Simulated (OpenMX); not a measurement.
The system is InP.

```
In P
1.0
     4.16811    0.00000    0.00000
    -2.08406    3.60969    0.00000
     0.00000    0.00000    6.83999
In P
2 2
Direct
  0.33333 0.66667 0.00020
  0.66667 0.33333 0.50020
  0.33333 0.66667 0.37480
  0.66667 0.33333 0.87480
```

Measurements of this composition are mostly on another form, of space group No. 216.

```yaml
Program: OpenMX 3.8.5
Task: single point
Functional: PBE
Potentials_or_basis: OpenMX 2013 PBE set, In7.0-s3p2d2, P7.0-s2p2d1f1, grid cutoff 500 Ry
k_mesh: 7 × 7 × 5
Occupations: fermi-dirac, width 0.05 eV
Spin: no spin polarisation
```

On this cell: pressure 3.2 GPa; largest force 0.008 eV/Å; band gap on the k mesh 0.79 eV, direct.

The same run follows on a disturbed copy (atoms moved at random, drawn with an rms of 0.05 Å):

```
CELL_PARAMETERS angstrom
4.16811 0.00000 0.00000
-2.08406 3.60969 0.00000
0.00000 0.00000 6.83999
ATOMIC_POSITIONS crystal
In 0.32242 0.66394 0.01045
In 0.66149 0.32268 0.50119
P 0.34331 0.66475 0.37255
P 0.67453 0.34540 0.87668
```

Q: What changes?

A: The energy moves by +17.1 meV/atom; pressure 3.4 GPa; largest force 1.028 eV/Å; band gap on the k mesh 0.69 eV, direct.

Forces in eV/Å, atoms in the order of the input:
```
In   0.405  0.425 -0.844
In   0.362  0.265  0.109
P   -0.363 -0.237  0.687
P   -0.412 -0.454  0.042
```

Caveats: spin-orbit coupling is left out, which moves the levels of the heavy elements; the basis of atomic orbitals isn't converged, which shifts pressures, moduli and gaps.

Run times: of two timed runs behind this (PBE single point; inputs of 4 atoms), the shorter took 2.3 min of wall time and the longer 2.5 min, on one thread of Arm Neoverse V2. Launch command: `openmx InP.dat -nt 1 > InP.std`. The hosts were shared, so the times are rough.
